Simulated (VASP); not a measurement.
Runs of VASP 6.6.1 on InP. The structure is hexagonal, space group P6_3mc (No. 186). Conventional cell: a = 4.149 Å, b = 4.149 Å, c = 6.810 Å, α = 90.00°, β = 90.00°, γ = 120.00°. In (site symmetry 3m) is surrounded by 4 P at 2.54 to 2.55 Å. Around P (site symmetry 3m) lie 4 In at 2.54 to 2.55 Å. Measurements of this composition are mostly on another form, of space group No. 216.

```tsv
level	potentials or basis	k mesh	cutoff (eV)	smearing	gap on the mesh (eV)	pressure (GPa)
PBEsol	VASP PAW PBE potentials, release 64 (In_d, P)	15 × 15 × 8	520	gaussian 0.02 eV	0.63	0.0
PBEsol	VASP PAW PBE potentials, release 64 (In_d, P_h)	12 × 12 × 6	900	gaussian 0.02 eV	0.63	0.0
PBEsol	VASP PAW PBE potentials, release 64 (In_d, P)	12 × 12 × 6	700	gaussian 0.02 eV	0.63	0.0
r2SCAN	VASP PAW PBE potentials, release 64 (In_d, P)	12 × 12 × 6	520	gaussian 0.02 eV	(a)	0.9
PBEsol	VASP PAW PBE potentials, release 64 (In_d, P)	12 × 12 × 6	520	gaussian 0.5 eV	0.63	0.0
```

Alike in all rows: task single point; no spin polarisation; cell as given.

Problem. Estimate the missing entries.

Solution. (a) 1.19.

Caveats: the PAW data sets were made with another functional, which shifts forces and pressure a little; spin-orbit coupling is left out, which moves the levels of the heavy elements; an odd mesh through Γ misses points on the zone boundary, where band edges often lie (some runs).

A k mesh can miss the band edges, and the runs leave out spin-orbit coupling on In.

Wall times with 4 atoms in the input: PBEsol single point (4 runs), 4 to 12 min each; r2SCAN single point, 27 min. They ran on one MPI rank of AMD EPYC 9R14 (Zen 4). Launch command: `mpirun -np 1 vasp_std > vasp.out`. The times give a sense of scale, and aren't a controlled comparison. The hosts were shared, so the times are rough.
